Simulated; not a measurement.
## EuCd2As2

Computed with an electronic-structure code (plane waves, PAW, 420 eV cutoff): PBE, scalar-relativistic, collinear spin, Γ-centred 8×8×4 mesh, 0.05 eV Gaussian smearing; PAW files: the program's generated set soft_2.

```
As Cd Eu
1.0
     4.50264    0.00000    0.00000
    -2.25132    3.89940    0.00000
     0.00000    0.00000    7.26521
As Cd Eu
2 2 1
Direct
  0.66667 0.33333 0.75890
  0.33333 0.66667 0.24110
  0.66667 0.33333 0.36381
  0.33333 0.66667 0.63619
  0.00000 0.00000 0.00000
```

The chain of runs began from a structure of the Materials Project database, expanded in volume; all values here are this work's own. Such entries can be computed or ordered models and not known phases.

Magnetic state: ferromagnetic, site spin moments Eu 6.80 μB.

Cell and atoms are those of this level's equilibrium.

The cell has space group P-3m1 (read at 0.01 Å). In it the stress is 0.04, 0.04, -0.02, 0.00, 0.00, 0.00 GPa and the largest force component 0.006 eV/Å. Each change below starts from this cell, without further relaxation. Stress is in GPa, positive in compression, in the order xx, yy, zz, yz, xz, xy; energies are counted from the cell above and are free energies with the smearing's entropy, which match forces and stress in a metal.

Task: One atom was moved along a Cartesian axis, and these forces appeared. Which atom, and about how far?
```tsv
atom	Fx (eV/Å)	Fy	Fz
As1	0.000	0.067	0.002
As2	0.000	-0.004	-0.001
Cd3	0.000	0.012	0.006
Cd4	0.000	-0.079	-0.007
Eu5	0.000	0.004	0.000
```

Result: Atom 4 (Cd) is moved by 0.02 Å along y; the energy changes by 0.8 meV per cell.

Task: What happens when atom 1 (As) is moved by 0.02 Å along y?

Result: The energy changes by 0.9 meV per cell, and the force on it along the shift is -0.091 eV/Å (−F/u = 4.55 eV/Å²). Stress: 0.09, -0.01, -0.01, -0.01, 0.00, 0.00.
```
atom  Fx (eV/Å)      Fy      Fz
 As1      0.000  -0.091   0.002
 As2      0.000   0.009  -0.001
 Cd3      0.000  -0.004   0.006
 Cd4      0.000   0.063  -0.007
 Eu5      0.000   0.022   0.001
```

Task: What stress follows from an engineering strain of 2 % in zz, atoms carried along?

Result: -0.54, -0.54, -1.60, 0.00, 0.00, 0.00 GPa; the energy changes by 13.2 meV per cell.
| atom | Fx (eV/Å) | Fy | Fz |
| --- | --- | --- | --- |
| As1 | 0.000 | 0.000 | -0.082 |
| As2 | 0.000 | 0.000 | 0.082 |
| Cd3 | 0.000 | 0.000 | 0.041 |
| Cd4 | 0.000 | 0.000 | -0.041 |
| Eu5 | 0.000 | 0.000 | 0.000 |
The change of the stress over the strain gives a clamped-atom stiffness of about 79 GPa for this component, a secant value that lies under the elastic constant in tension and over it in compression, by several per cent for each per cent of strain.
In a harmonic crystal the energy would rise by V(½Cε² − σ₀ε), with σ₀ the stress of the unstrained cell, = 12.9 meV, which matches.

Task: What stress follows from an engineering strain of -2 % in xx, atoms carried along?

Result: 2.22, 0.64, 0.62, -0.19, 0.00, 0.00 GPa; the energy changes by 17.5 meV per cell.
| atom | Fx (eV/Å) | Fy | Fz |
| --- | --- | --- | --- |
| As1 | 0.000 | -0.050 | 0.035 |
| As2 | 0.000 | 0.050 | -0.035 |
| Cd3 | 0.000 | -0.075 | 0.030 |
| Cd4 | 0.000 | 0.075 | -0.030 |
| Eu5 | 0.000 | 0.000 | 0.000 |
The change of the stress over the strain gives a clamped-atom stiffness of about 109 GPa for this component, a secant value that lies under the elastic constant in tension and over it in compression, by several per cent for each per cent of strain.
In a harmonic crystal the energy would rise by V(½Cε² − σ₀ε), with σ₀ the stress of the unstrained cell, = 18.0 meV, which matches.

Task: All atoms and the cell are disturbed at random:
```xyz
5
Lattice="4.5162 0.0317 0.0109 -2.2306 3.7948 -0.0452 0.0176 -0.0740 7.2841" Properties=species:S:1:pos:R:3 pbc="T T T"
As    2.2713    1.1690    5.4971
As   -0.0457    2.5215    1.7215
Cd    2.2924    1.2509    2.7356
Cd    0.0810    2.5285    4.5379
Eu    0.0074    0.0351    0.0074
```
Give the energy change, the stress and the forces.

Result: 112.2 meV per cell; stress -0.07, 3.27, 1.38, 1.15, -0.05, -0.48 GPa.
```tsv
atom	Fx (eV/Å)	Fy	Fz
As1	0.127	0.604	0.337
As2	0.271	-0.037	-0.050
Cd3	-0.154	0.191	-0.387
Cd4	-0.166	-0.585	0.149
Eu5	-0.078	-0.173	-0.049
```

Task: All atoms and the cell are disturbed at random:
```xyz
5
Lattice="4.5296 -0.0341 0.0216 -2.2943 3.8781 0.0324 0.0349 0.0805 7.1996" Properties=species:S:1:pos:R:3 pbc="T T T"
As    2.2209    1.4859    5.3998
As   -0.0813    2.5359    1.9078
Cd    2.3958    1.2228    2.5080
Cd    0.0433    2.8674    4.6960
Eu   -0.0384   -0.2630   -0.0044
```
Give the energy change, the stress and the forces.

Result: 444.3 meV per cell; stress 1.76, 4.15, 2.62, 0.54, -0.67, 1.48 GPa. Spin moments: Eu 6.74 μB.
```
atom  Fx (eV/Å)      Fy      Fz
 As1      0.227  -0.247   0.268
 As2      1.141   0.131  -0.751
 Cd3     -1.162  -0.208   0.476
 Cd4     -0.262  -0.569  -0.196
 Eu5      0.056   0.893   0.204
```

Without a U the 4f levels of Eu lie too near the Fermi level, so their share of the states there, and what hangs on it, is overstated. Scalar-relativistic only: spin–orbit splittings of the heavy atoms' levels are missing. The run wasn't fully tested for a lower electronic state. Site moments are of spin, integrated over atomic spheres.

Run times: 7 timed runs behind this (inputs of 5 atoms) took 15 to 93 s of wall time each (median 35 s), on 4 threads of Arm Neoverse V2. Launch command: `dft run input.yaml --threads 4 --pin off --max-ram 7168MiB --backend cpu --events-out ev --progress --plain --runs-dir out`. The hosts were shared, and the program was a development build.
